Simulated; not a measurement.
**HgS: convergence with k mesh**

Input of the first run (k mesh 3 × 3 × 3); the others differ in this setting and in those tied to it:

File input.yaml:

```yaml
crystal:
  lattice:
    - [0.0, 2.790765, 2.790765]
    - [2.790765, 0.0, 2.790765]
    - [2.790765, 2.790765, 0.0]
  atoms:
    - { symbol: Hg, position: [0.0, 0.0, 0.0] }
    - { symbol: S, position: [0.5, 0.5, 0.5] }
hamiltonian:
  xc: pbe
  pseudopotentials: { kind: paw, level: accurate }
kpoints:
  mp_grid: { grid: [3, 3, 3] }
scf:
  occupations: { method: methfessel_paxton, width: 0.1 }
output:
  forces: true
  stress: true
  eigenvalues: true
```

Potentials or basis: built-in PAW earlier set.

The run is started by

```sh
$ dft run input.yaml --threads 2 --pin off --max-ram 5632MiB --backend cpu --events-out ev --progress --plain --runs-dir out
```

Measurements of this composition are mostly on another form, of space group No. 152.

Hardware: 2 threads of Intel(R) Xeon(R) Platinum 8488C (Sapphire Rapids) (shared host).

Problem. The values tried are 3 × 3 × 3, 4 × 4 × 4, 5 × 5 × 5, 6 × 6 × 6, 7 × 7 × 7, 9 × 9 × 9, 11 × 11 × 11, 13 × 13 × 13, loosest first. From which on does the pressure stay within 0.1 GPa of the tightest run that finished?

Solution. From 7 × 7 × 7 on.

| k mesh | energy less the tightest run, at zero smearing (meV/atom) | pressure (GPa) | SCF cycles | CPU time (s) | peak memory (GiB) |
| --- | --- | --- | --- | --- | --- |
| 3 × 3 × 3 | 187.18 | 2.23 | 8 | 1.5 | 0.43 |
| 4 × 4 × 4 | 3.45 | -0.01 | 7 | 1.6 | 0.45 |
| 5 × 5 × 5 | 1.96 | -0.28 | 7 | 1.9 | 0.45 |
| 6 × 6 × 6 | 13.31 | -0.20 | 7 | 2.5 | 0.47 |
| 7 × 7 × 7 | -4.02 | -0.47 | 7 | 2.9 | 0.49 |
| 9 × 9 × 9 | -0.23 | -0.59 | 8 | 4.2 | 0.51 |
| 11 × 11 × 11 | -2.73 | -0.57 | 7 | 6 | 0.54 |
| 13 × 13 × 13 | 0.00 | -0.52 | 7 | 8.9 | 0.59 |

Not settled before the last step: the energy (to 1 meV/atom). Meshes of other sizes hit other points, so gaps and Fermi surfaces needn't settle smoothly. The tightest run that finished is the yardstick and may itself not be fully converged.

The run has no spin-orbit coupling, so splittings on Hg are missing.
